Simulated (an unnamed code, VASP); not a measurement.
**Two plane-wave programs on Ge**

```xyz
4
Lattice="0.0000 -2.8805 -2.8805 0.0000 2.8805 -2.8805 5.7611 0.0000 0.0000" Properties=species:S:1:pos:R:3 pbc="T T T"
Ge    0.0000    0.0000   -2.8805
Ge    2.8805    0.0000    0.0000
Ge    1.4403    1.4403   -1.4403
Ge    4.3208   -1.4403   -1.4403
```

Alike in both runs: task single point; functional PBE; k mesh 8 × 8 × 6; occupations gaussian, width 0.15 eV; no spin polarisation.

```csv
,VASP,unnamed code
version,VASP 6.6.1,unnamed code
potentials or method,"VASP PAW PBE potentials, release 64 (Ge_d)","scalar-relativistic, plane waves, PAW"
plane-wave cutoff (eV),520,420
valence electrons in the cell,56,56
```

|  | VASP | unnamed code | unnamed code less VASP |
| --- | --- | --- | --- |
| gap on the k mesh at the Fermi level (eV) | none | none | - |
| pressure (GPa) | 0.0 | 0.0 | +0.05 |

A gap of «none» marks a metal or a gap that the smearing closes. With one functional, cell and mesh, what is left measures potentials, basis and numerics.

Caveats: the run breaks the cell's symmetry a little (VASP).

Run times:

|  | VASP | unnamed code |
| --- | --- | --- |
| wall time | not given | 11 s |
| run on | 1 core | 1 thread |
| processor | Intel Xeon Platinum 8559C (Emerald Rapids) | Arm Neoverse V2 |
| launch command | `mpirun -np 1 vasp_std > vasp.out` | `dft run input.yaml --threads 1 --pin off --max-ram 2560MiB --backend cpu --events-out ev --progress --plain --runs-dir out` |

Each time is that of a single run on a host shared with other jobs, which can slow it. A time includes anything else that the run computed. The unnamed code was a development build.
